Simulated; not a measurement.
The system is YSb.

```
Sb Y
1.0
     0.00000    3.09500    3.09500
     3.09500    0.00000    3.09500
     3.09500    3.09500    0.00000
Sb Y
1 1
Direct
  0.00000 0.00000 0.00000
  0.50000 0.50000 0.50000
```

```yaml
Program: an electronic-structure code
Task: relaxation of cell and atoms
Functional: LDA
Potentials_or_basis: built-in PAW
Cutoff: "420 eV (not typed: the program's choice for these potentials)"
k_mesh: 8 × 8 × 8
Occupations: fermi-dirac, width 0.05 eV
Spin: no spin polarisation
```

At the start: volume 29.65 Å³/atom.

Question: How do energy, volume and symmetry change on relaxing?

Answer: It ends after 5 steps and the volume is 27.84 Å³/atom (-6.1 %); space group Fm-3m (No. 225, to 0.05 Å).

Step by step:
| step | energy change (eV) | largest force (eV/Å) | volume (Å³) |
| --- | --- | --- | --- |
| 1 | 0.0000 | 0.0000 | 59.29 |
| 2 | -0.0153 | 0.0000 | 52.94 |
| 3 | -0.0464 | 0.0000 | 55.93 |
| 4 | -0.0467 | 0.0000 | 55.68 |
| 5 | -0.0463 | 0.0000 | 55.68 |

Final structure:
```xyz
2
Lattice="0.0000 3.0308 3.0308 3.0308 0.0000 3.0308 3.0308 3.0308 0.0000" Properties=species:S:1:pos:R:3 pbc="T T T"
Sb    0.0000    0.0000    0.0000
Y     3.0308    3.0308    3.0308
```

Caveat: the plane-wave basis is chosen anew once the cell has moved, so the energies of steps on either side of that aren't comparable; the PAW data sets come from PBE, with cores solved anew for the run's functional, which leaves a small shift of forces and pressure.

Cost: the LDA cell relaxation behind this (2 atoms in its input) took 3.2 s of wall time on 2 threads of Arm Neoverse V2, with a peak memory of 0.33 GiB. Launch command: `dft run input.yaml --threads 2 --pin off --max-ram 5632MiB --backend cpu --events-out ev --progress --plain --runs-dir out`. The host was shared with other jobs. The program was a development build.
